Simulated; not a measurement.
**SiRu (Pm-3m)**

Computed with DFT r2SCAN, scalar-relativistic, plane waves, PAW.

Cutoff 500 eV; k points 14×14×14 on the computed 2-atom cell (Γ-centred); Gaussian smearing, width 0.10 eV; no spin polarisation.

The structure is relaxed at this level of theory with its symmetry kept. Whether it is the stable form of this composition wasn't checked.

```cif
data_structure
_symmetry_space_group_name_H-M 'Pm-3m'
_symmetry_Int_Tables_number 221
_cell_length_a 2.9130
_cell_length_b 2.9130
_cell_length_c 2.9130
_cell_angle_alpha 90.000
_cell_angle_beta 90.000
_cell_angle_gamma 90.000
_cell_volume 24.72
loop_
_atom_site_label
_atom_site_type_symbol
_atom_site_symmetry_multiplicity
_atom_site_Wyckoff_symbol
_atom_site_fract_x
_atom_site_fract_y
_atom_site_fract_z
_atom_site_occupancy
Si1 Si 1 b 0.50000 0.50000 0.50000 1
Ru1 Ru 1 a 0.00000 0.00000 0.00000 1
```

(1) Formation energy from the elements' standard states (uncorrected)?

(2) Density of states at the Fermi level?

(3) Löwdin character within 0.5 eV of the Fermi level?

(4) Bulk modulus?

(5) Its pressure derivative?

(6) Bader charges (e)?

Answers

(1) -0.649 eV/atom.

(2) 0.20 states/eV per cell (so small that it hangs on the mesh: a semimetal, or crossings between mesh points).

(3) Ru 4d 46 %, Si 3s 21 %, Si 3p 21 %, unprojected 10 %.

(4) 281 GPa.

(5) 4.9.

(6) Si (1 in the cell) 0.78, Ru (1 in the cell) -0.78.

Time and hardware: 8 of the runs behind this (inputs of 2 atoms) needed 3 to 22 s of wall time each (median 3.9 s), on 1 to 4 threads of Intel Xeon Platinum 8488C (Sapphire Rapids), where recorded. Of these: r2SCAN single point (5 runs), 3.3 to 22 s each on one thread; r2SCAN cell relaxation, 14 s on one thread. This isn't a like-for-like benchmark. Some hosts were shared with other jobs. The program was a development build.
